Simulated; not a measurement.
**NbSb$_{2}$ (C2/m): electronic heat capacity and spin susceptibility from the density of states**

The calculation used an electronic-structure code, DFT PBEsol, scalar-relativistic, plane waves, PAW.

Cutoff 420 eV; k points 10×10×6 on the computed 6-atom cell (Γ-centred); Gaussian smearing, width 0.10 eV; no spin polarisation.

Relaxed cell: C2/m, a = 10.229 Å, b = 3.615 Å, c = 8.310 Å, α = 90.00°, β = 120.03°, γ = 90.00°, 6 atoms in the primitive cell.

The density of states at the Fermi level is 0.764 states/eV in the cell of 6 atoms (2 formula units; both spins, tetrahedra on a 15×15×9 mesh). Averaged over bins of 0.1 eV the density runs from 0.5 to 1.1 states/eV within 0.2 eV of the Fermi level, so the figure hangs on the exact place of that level.

Problem. What Sommerfeld coefficient and Pauli susceptibility does this give?

Solution. Per formula unit N(E_F) = 0.382 states/eV. γ = (π²/3) k_B² N(E_F) N_A = 2.357 mJ/(mol K²) per state/eV, so γ = 0.9 mJ/(mol K²), a mole of formula units. χ_P = μ_B² N(E_F) N_A = 3.23×10⁻⁵ emu/mol per state/eV gives 1.2×10⁻⁵ emu/mol. This is the bare band result: a measured γ of the same phase is as a rule larger by a factor 1 + λ from phonons and spin fluctuations, the spin part of χ is larger by the Stoner factor, and a measured χ also holds orbital and core terms. N(E_F) at one energy is sensitive to the mesh where the density of states has sharp peaks.

Spin-orbit coupling is left out, which matters for the bands of heavy elements.

Cost: 1 run of about 6.8 core-minutes, on Arm Neoverse V1 (shared hosts).